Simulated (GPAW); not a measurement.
Runs of GPAW 26.7.0 on MoP. Symmetry: P-6m2, No. 187, hexagonal system. Conventional cell: a = 3.223 Å, b = 3.223 Å, c = 3.191 Å, α = 90.00°, β = 90.00°, γ = 120.00°. Mo (site symmetry -6m2) is surrounded by 6 P at 2.45 Å. P (site symmetry -6m2) has 6 Mo at 2.45 Å as nearest neighbours. 

```csv
task,level,potentials or basis,U,cell,k mesh,cutoff (eV),smearing,fermi k mesh,data set,mesh quality,gap on the mesh (eV),pressure (GPa)
single point,RPBE,"the program's PAW data sets (release 1.2.1) made for this functional, pw",-,as given,10 × 10 × 8,600,gaussian 0.02 eV,-,-,not flagged,none,6.1
single point,PBE,"GPAW PAW data sets (gpaw-data 1.2.1), pw",-,as given,10 × 10 × 8,600,gaussian 0.03 eV,-,-,not flagged,none,2.9
single point,PBEsol+U,"PAW data sets generated in the run's folder for this functional, pw",Mo d U = 7.5 eV,"atoms moved at random, drawn with an rms of 0.05 Å",10 × 10 × 8,600,fermi-dirac 0.05 eV,-,-,not flagged,none,-2.4
single point,PBE,"GPAW PAW data sets (gpaw-data 1.2.1), pw",-,as given,10 × 10 × 8,600,gaussian 0.029 eV,-,-,not flagged,none,2.9
Fermi surface,PBE,"GPAW PAW data sets (gpaw-data 1.2.1), other valence, pw",-,as given,5 × 5 × 4,510,fermi-dirac 0.01 eV,8 × 8 × 6,Mo 6,coarse,none,(a)
single point,PBE,"GPAW PAW data sets (gpaw-data 1.2.1), pw",-,as given,10 × 10 × 8,600,gaussian 0.1 eV,-,-,not flagged,none,3.0
single point,RPBE,"the program's PAW data sets (release 1.2.1) made for this functional, pw",-,as given,10 × 10 × 8,600,gaussian 0.1 eV,-,-,not flagged,none,(b)
```

Alike in all rows: no spin polarisation.

Problem. Estimate the missing entries.

Solution. (a) 7.0; (b) 6.2.

Caveats: some runs use coarse meshes; U without spin polarisation on a metal has little footing (some runs); the U is typed as a test and isn't derived for this compound (some runs); the cutoff is short for stress and forces, so pressures can be off by a GPa or more (some runs).

A k mesh can miss the band edges, and the runs leave out spin-orbit coupling on Mo.

A gap of «none» marks a metal or a gap under the smearing width.

The runs don't all hold the same shells in valence.

Time and hardware: 7 timed runs behind this needed 14 s to 11 min of wall time each (median 21 s), on one thread of Arm Neoverse V1 or Arm Neoverse V2. Among them: PBE single point (3 runs), 21 s each; RPBE single point (2 runs), 22 s each; PBEsol+U single point, 11 min. The times give a sense of scale, and aren't a controlled comparison. The hosts were shared with other jobs.
